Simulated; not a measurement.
LiPt₇, settings compared

Run with:

```bash
dft run input.yaml --threads 1 --pin off --max-ram 2560MiB --backend cpu --events-out ev --progress --plain --runs-dir out
```

input.yaml:

```yaml
crystal:
  lattice:
    - [0.0, 3.828632, 3.828632]
    - [3.828632, 0.0, 3.828632]
    - [3.828632, 3.828632, 0.0]
  atoms:
    - { symbol: Li, position: [0.5, 0.5, 0.5] }
    - { symbol: Pt, position: [0.0, 0.0, 0.0] }
    - { symbol: Pt, position: [0.5, 0.0, 0.0] }
    - { symbol: Pt, position: [0.5, 0.0, 0.5] }
    - { symbol: Pt, position: [0.0, 0.5, 0.5] }
    - { symbol: Pt, position: [0.0, 0.5, 0.0] }
    - { symbol: Pt, position: [0.5, 0.5, 0.0] }
    - { symbol: Pt, position: [0.0, 0.0, 0.5] }
  symmetry: { tolerance: 0.0003 }
kpoints:
  mp_grid: { grid: [4, 4, 4], shift: [0, 0, 0] }
magnetization:
  spin_polarized: false
scf:
  occupations: { method: fermi_dirac, width: 0.0276 }
hamiltonian:
  pseudopotentials: { kind: paw }
  xc: r2scan
  hubbard:
    projectors: all-electron-ortho-atomic
    sites: [{ species: Pt, l: d, u_eff: 3.37 }]
basis:
  ecutwfc: 500
output:
  forces: true
  stress: true
  eigenvalues: true
  write_density: true
  write_potential: true
  elf: true
  volumetric_format: npy
```

Origin of the cell: a database entry, scaled a little.

Output of this run (shortened):

```
SCF iter   1: F=—  HF=-87955.010152 eV  Δρ=6.45e-2  dr2=5.69e0  dr2_τ=1.58e-1  defer=2
SCF iter   2: F=—  HF=-87954.117309 eV  Δρ=2.86e-2  dr2=8.86e-1  dr2_τ=1.43e-1  defer=46
SCF iter   3: F=—  HF=-87954.167473 eV  Δρ=1.10e-2  dr2=1.56e-1  dr2_τ=1.55e-2  defer=46
SCF iter   4: F=—  HF=-87954.159248 eV  Δρ=3.56e-3  dr2=2.27e-2  dr2_τ=8.08e-4  defer=46
SCF iter   5: F=—  HF=-87954.155161 eV  Δρ=1.50e-3  dr2=3.73e-3  dr2_τ=9.17e-5  defer=49
SCF iter   6: F=—  HF=-87954.154499 eV  Δρ=5.11e-4  dr2=2.33e-4  dr2_τ=1.45e-5  defer=49
SCF iter   7: F=—  HF=-87954.154526 eV  Δρ=1.85e-4  dr2=2.79e-5  dr2_τ=1.33e-6  defer=49
SCF iter   8: F=—  HF=-87954.154538 eV  Δρ=3.52e-5  dr2=2.23e-6  dr2_τ=1.96e-7  defer=49
SCF iter   9: F=—  HF=-87954.154538 eV  Δρ=1.25e-5  dr2=1.23e-7  dr2_τ=1.77e-8  defer=49
SCF iter  10: F=-87954.154538 eV  HF=-87954.154538 eV  Δρ=3.27e-6  dr2=1.37e-8  dr2_τ=1.55e-9
SCF 1 converged in 10 iterations: F = -87954.154538 eV  dr2 = 1.37e-8
SCF converged after 10 iterations
Free energy (F): -87954.154538 eV
Harris-Foulkes:  -87954.154538 eV  (|F-HF|=1.89e-10)
Internal energy: -87954.130241 eV  (E = F + TS)
E sigma→0 (E₀):  -87954.142389 eV
Entropy (-TS):   -0.024298 eV (-3.037 meV/atom)
Fermi energy:    21.340877 eV
--- Per-component energies (eV) ---
  E_band       = -1243.211093
  E_kinetic    = 4520.071097
  E_local      = -11383.810546  (includes V_loc(G=0)·N_el)
  E_nonlocal   = 1387.626048
  E_hartree    = 4333.774533
  E_xc         = -1770.780328
  E_vxc        = -2391.934392  (∫ρ·V_xc dr)
  E_hubbard    = 9.660891  (on-site DFT+U / exact-exchange correction)
  E_vhub       = -87.690874  (the Hubbard potential's part of the band-sum identity)
  E_paw        = -66386.886797  (= ΣΔE_a)
  E_vpaw       = -2108.033352  (= ΣTr[D̂ρ^β])
  E_aug_tail   = 0.001178  (compensation charges beyond the density's cutoff)
  E_vtau       = 153.017439  (kinetic-family band-sum trace: ∫τ·v_τ [+ j·A + Jᵃ·Aᵃ] dr)
  E_ewald      = -18662.165855
  E_core_change = -1.620461  (= ΣΔE_core)
  E_smearing   = -0.024298  (= −TS)
  Σ components = -87954.154538   (vs F -87954.154538, Δ=0.00e0)
[… 5 lines left out …]
  atom   5  Pt     0.000000    -0.000000     0.000000
  atom   6  Pt     0.000000    -0.000000    -0.000000
  atom   7  Pt     0.000000     0.000000    -0.000000
  atom   8  Pt     0.000000    -0.000000    -0.000000
  max |Σ_I F_I| component: 0.0 eV/Å
--- Stress (GPa, compression-positive) ---
       16.376695       0.000000       0.000000
        0.000000      16.376695      -0.000000
        0.000000      -0.000000      16.376695
  P = ⅓ Tr σ = 16.3767 GPa (163.767 kbar)
Occupation matrices written to <dir>
```

The same input was run again with these changes:

1. `scf.occupations.method` fermi_dirac → gaussian; `scf.occupations.width` 0.0276 → 0.05
2. `basis.ecutrho_ratio` default → 6; `basis.xc_grid` default → 1; `kpoints.mp_grid.grid` [4, 4, 4] → [3, 3, 3]
3. `scf.mixing.algorithm` default → anderson; `scf.mixing.beta` default → 0.5
4. `basis.ecutrho_ratio` default → 2; `scf.max_iter` default → 50

```tsv
run	end	SCF iterations	P (GPa)	max force component (eV/Å)	moment (μB)	ΔE(σ→0) (meV/atom)
base	converged	10	16.38	0.000	–	0
1	converged	9	16.35	0.000	–	0.25
2	converged	9	13.95	0.000	–	-132.43
3	converged	12	16.38	0.000	–	0.00
4	converged	10	16.37	0.000	–	0.09
```

Energies are compared only where functional, datasets, charge and starting cell are the same.

Not properties of the system: run 2 (too coarse or loose: `kpoints.mp_grid.grid` = [3, 3, 3]).

Caveats of the base run: no moments, though an odd count or open d shells may carry them; no spin-orbit coupling, though heavy elements are present; the k mesh is coarse if the cell is a metal.

Run 4: the cutoff lies below the datasets' advice.

Time of the base run: 6.8 s on 1 thread of AMD EPYC 9R45 96-Core Processor (Zen 5), on a shared host, peak memory 0.77 GiB, from the program's own first density.
